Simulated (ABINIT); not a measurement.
# BeNi (Pm-3m) in ABINIT: relaxation of cell and atoms with LDA

Aim: the relaxation of cell and atoms of BeNi with LDA.

Everything below comes from runs of ABINIT 10.8.3 (patched build). Logs are shortened: lines on timing, memory, paths and dates and some standing lists are left out, and cuts for length are marked. The log counts tension as positive stress, the text compression.

**1. Starting point**

It takes space group Pm-3m (No. 221, cubic). Conventional cell: a = 2.587 Å, b = 2.587 Å, c = 2.587 Å, α = 90.00°, β = 90.00°, γ = 90.00°. Ni (site symmetry m-3m) is surrounded by 8 Be at 2.24 Å. Around Be (site symmetry m-3m) lie 8 Ni at 2.24 Å.

The cell comes from a database or a generator and needn't be the stable form of this composition.

**2. Relaxation of cell and atoms, LDA, collinear spin, ferromagnetic start**

Input file run.abi:

```
# Pseudopotentials
pp_dirpath "./"
pseudos "Ni.LDA_PW-JTH.xml, Be.LDA_PW-JTH.xml"

# Structure
acell 3*1.0
rprim
     4.8887207096     0.0000000000     0.0000000000
     0.0000000000     4.8887207096     0.0000000000
     0.0000000000     0.0000000000     4.8887207096
ntypat 2
znucl 28 4
natom 2
typat 1 2
chkprim 0
chksymtnons 0
tolsym 1.0e-6
xred
            1/2            1/2            1/2
            0.0            0.0            0.0

# Plane-wave basis
ecut 41.0
pawecutdg 63.0
ecutsm 0.5

# k points
kptopt 1
ngkpt 8 8 8
nshiftk 1
shiftk 0.0 0.0 0.0

# Exchange and correlation
ixc 7

# Bands and occupations
nband 16
occopt 3
tsmear 0.00183747

# Spin
nsppol 2
spinat
     0.0000000000     0.0000000000     1.0000000000
     0.0000000000     0.0000000000     0.0000000000

# SCF cycle
nstep 80
tolvrs 1.0e-10

# Output
iomode 3
prteig 0
prtebands 0
prtwf 0
prtden 0

# Relaxation
ionmov 2
optcell 2
ntime 50
tolmxf 2.0e-5
dilatmx 1.08
```

Potentials or basis: JTH PAW LDA v2.0.

The run is started by

```sh
$ abinit run.abi > log 2>&1
```

run.abo:

```text
.Version 10.8.3 of ABINIT
 Symmetries : space group Pm -3 m (#221); Bravais cP (primitive cubic)
================================================================================
 Values of the parameters that define the memory need of the present run
     intxc =       0    ionmov =       2      iscf =      17    lmnmax =      18
     lnmax =       6     mgfft =      32  mpssoang =       3    mqgrid =    3001
     natom =       2  nloc_mem =       2    nspden =       2   nspinor =       1
    nsppol =       2      nsym =      48    n1xccc =       1    ntypat =       2
    occopt =       3   xclevel =       1
       mpw =        1861          nfft =       32768          nkpt =          35
 PAW method is used; the additional fine FFT grid is defined by:
   mgfftf=        40    nfftf =     64000
================================================================================
================================================================================

--------------------------------------------------------------------------------
------------- Echo of variables that govern the present computation ------------
--------------------------------------------------------------------------------
 -outvars: echo values of preprocessed input variables --------
            acell      1.0000000000E+00  1.0000000000E+00  1.0000000000E+00 Bohr
              amu      5.86900000E+01  9.01218200E+00
          chkprim           0
      chksymtnons           0
          dilatmx      1.08000000E+00
             ecut      4.10000000E+01 Hartree
           ecutsm      5.00000000E-01 Hartree
           ionmov           2
              ixc           7
         kptrlatt        8    0    0      0    8    0      0    0    8
          kptrlen      3.91097657E+01
            natom           2
            nband          16
            ngfft          32      32      32
          ngfftdg          40      40      40
             nkpt          35
           nspden           2
           nsppol           2
            nstep          80
             nsym          48
            ntime          50
           ntypat           2
           occopt           3
          optcell           2
        pawecutdg      6.30000000E+01 Hartree
           prtden           0
        prtebands           0
           prteig           0
            prtwf           0
            rprim      4.8887207096E+00  0.0000000000E+00  0.0000000000E+00
                       0.0000000000E+00  4.8887207096E+00  0.0000000000E+00
                       0.0000000000E+00  0.0000000000E+00  4.8887207096E+00
          spgroup         221
           spinat      0.0000000000E+00  0.0000000000E+00  1.0000000000E+00
[... 518 lines left out ...]

 cartesian forces (hartree/bohr) at end:
    1     -0.00000000000000    -0.00000000000000    -0.00000000000000
    2     -0.00000000000000    -0.00000000000000    -0.00000000000000
 frms,max,avg= 0.0000000E+00 0.0000000E+00   0.000E+00  0.000E+00  0.000E+00 h/b

 cartesian forces (eV/Angstrom) at end:
    1     -0.00000000000000    -0.00000000000000    -0.00000000000000
    2     -0.00000000000000    -0.00000000000000    -0.00000000000000
 frms,max,avg= 0.0000000E+00 0.0000000E+00   0.000E+00  0.000E+00  0.000E+00 e/A
 length scales=  4.833304204707  4.833304204707  4.833304204707 bohr
              =  2.557674436757  2.557674436757  2.557674436757 angstroms
 Fermi (or HOMO) energy (hartree) =   0.40105   Average Vxc (hartree)=  -0.47958
 Magnetization (Bohr magneton)=  1.61140655E-07
 Total spin up =  1.10000001E+01   Total spin down =  1.09999999E+01
 Eigenvalues (hartree) for nkpt=  35  k points, SPIN UP:
 kpt#   1, nband= 16, wtk=  0.00195, kpt=  0.0000  0.0000  0.0000 (reduced coord)
  -3.37813   -3.19454   -1.93698   -1.93698   -1.93698    0.01058    0.26075    0.26075
   0.35204    0.35204    0.35204    0.66114    0.66114    0.66114    0.94342    0.94342
      occupation numbers for kpt#   1
   1.00000    1.00000    1.00000    1.00000    1.00000    1.00000    1.00000    1.00000
   1.00000    1.00000    1.00000    0.00000    0.00000    0.00000    0.00000    0.00000
 prteigrs : prtvol=0 or 1, do not print more k-points.

 Eigenvalues (hartree) for nkpt=  35  k points, SPIN DOWN:
 kpt#   1, nband= 16, wtk=  0.00195, kpt=  0.0000  0.0000  0.0000 (reduced coord)
  -3.37813   -3.19454   -1.93698   -1.93698   -1.93698    0.01058    0.26075    0.26075
   0.35204    0.35204    0.35204    0.66114    0.66114    0.66114    0.94342    0.94342
      occupation numbers for kpt#   1
   1.00000    1.00000    1.00000    1.00000    1.00000    1.00000    1.00000    1.00000
   1.00000    1.00000    1.00000    0.00000    0.00000    0.00000    0.00000    0.00000
 prteigrs : prtvol=0 or 1, do not print more k-points.

--- !EnergyTerms
iteration_state     : {dtset: 1, itime: 4, icycle: 1, }
comment             : Components of total free energy in Hartree
kinetic             :  3.10777586449762E+01
hartree             :  4.67117191227811E+01
xc                  : -7.51115707153373E+00
Ewald energy        : -1.11741355081226E+02
psp_core            :  4.99083194687444E+00
local_psp           : -1.36661911890799E+02
PAW spherical_terms : -1.25141240282115E+01
internal            : -1.85648238357138E+02
'-kT*entropy'       : -3.61479201061194E-04
total_energy        : -1.85648599836339E+02
total_energy_eV     : -5.05175575617219E+03
...

--- !EnergyTermsDC
iteration_state     : {dtset: 1, itime: 4, icycle: 1, }
comment             : '"Double-counting" decomposition of free energy'
band_energy         : -2.14104545424027E+01
Ewald energy        : -1.11741355081226E+02
psp_core            :  4.99083194687444E+00
xc_dc               : -4.43787494818698E+01
PAW spherical_terms : -1.31085140829493E+01
internal            : -1.85648241241573E+02
'-kT*entropy'       : -3.61479201061194E-04
total_energy_dc     : -1.85648602720775E+02
total_energy_dc_eV  : -5.05175583466168E+03
...

--- !EnergyTermsWithPAWCore
iteration_state     : {dtset: 1, itime: 4, icycle: 1, }
comment             : 'Components of total free energy, including PAW core contributions'
Total energy        : -1.53300318583890E+03
Total energy DC     : -1.53300318872333E+03
Total energy (eV)   : -4.17151418061816E+04
Total energy DC (eV): -4.17151418846711E+04
...

 Cartesian components of stress tensor (hartree/bohr^3)
  sigma(1 1)=  1.55967900E-08  sigma(3 2)=  0.00000000E+00
  sigma(2 2)=  1.55967900E-08  sigma(3 1)=  0.00000000E+00
  sigma(3 3)=  1.55967900E-08  sigma(2 1)=  0.00000000E+00

-Cartesian components of stress tensor (GPa)         [Pressure= -4.5887E-04 GPa]
- sigma(1 1)=  4.58873404E-04  sigma(3 2)=  0.00000000E+00
- sigma(2 2)=  4.58873405E-04  sigma(3 1)=  0.00000000E+00
- sigma(3 3)=  4.58873404E-04  sigma(2 1)=  0.00000000E+00

== END DATASET(S) ==============================================================
================================================================================

 -outvars: echo values of variables after computation  --------
            acell      4.8333042047E+00  4.8333042047E+00  4.8333042047E+00 Bohr
           etotal     -1.8564860272E+02
            fcart     -0.0000000000E+00 -0.0000000000E+00 -0.0000000000E+00
                      -0.0000000000E+00 -0.0000000000E+00 -0.0000000000E+00
           strten      1.5596789998E-08  1.5596790026E-08  1.5596789991E-08
                       0.0000000000E+00  0.0000000000E+00  0.0000000000E+00
           xangst      1.2788372184E+00  1.2788372184E+00  1.2788372184E+00
                       0.0000000000E+00  0.0000000000E+00  0.0000000000E+00
             xred      5.0000000000E-01  5.0000000000E-01  5.0000000000E-01
                       0.0000000000E+00  0.0000000000E+00  0.0000000000E+00
 Calculation completed.
```

Wall time 3 min (1 thread of Arm Neoverse V2, shared host); peak memory 0.14 GiB.

What came out:

- Free energy: -5051.7558 eV
- Relaxed volume: 8.37 Å³/atom
- Relaxed cell: a = 2.558 Å, b = 2.558 Å, c = 2.558 Å, α = 90.00°, β = 90.00°, γ = 90.00°
- Space group after relaxing (to 0.05 Å): Pm-3m (No. 221)
- Energy gained by relaxing: 6.4 meV/atom
- Ionic steps: 4
- Pressure after relaxing: 0.0 GPa
- Band gap on the k mesh: none (metal or under the smearing width)
- Net moment: 0.00 μB per cell

The path:
```tsv
step	energy change (eV)	largest force (eV/Å)	pressure (GPa)	volume (Å³)
1	0.0000	0.0000	-6.81	17.31
2	-0.0108	0.0000	-2.80	16.96
3	-0.0128	0.0000	0.18	16.72
4	-0.0128	0.0000	0.00	16.73
```

Final structure:
```
CELL_PARAMETERS angstrom
2.55767 0.00000 0.00000
0.00000 2.55767 0.00000
0.00000 0.00000 2.55767
ATOMIC_POSITIONS crystal
Ni 0.50000 0.50000 0.50000
Be 0.00000 0.00000 0.00000
```

Caveat: small starting moments can end in a higher magnetic state in this program.
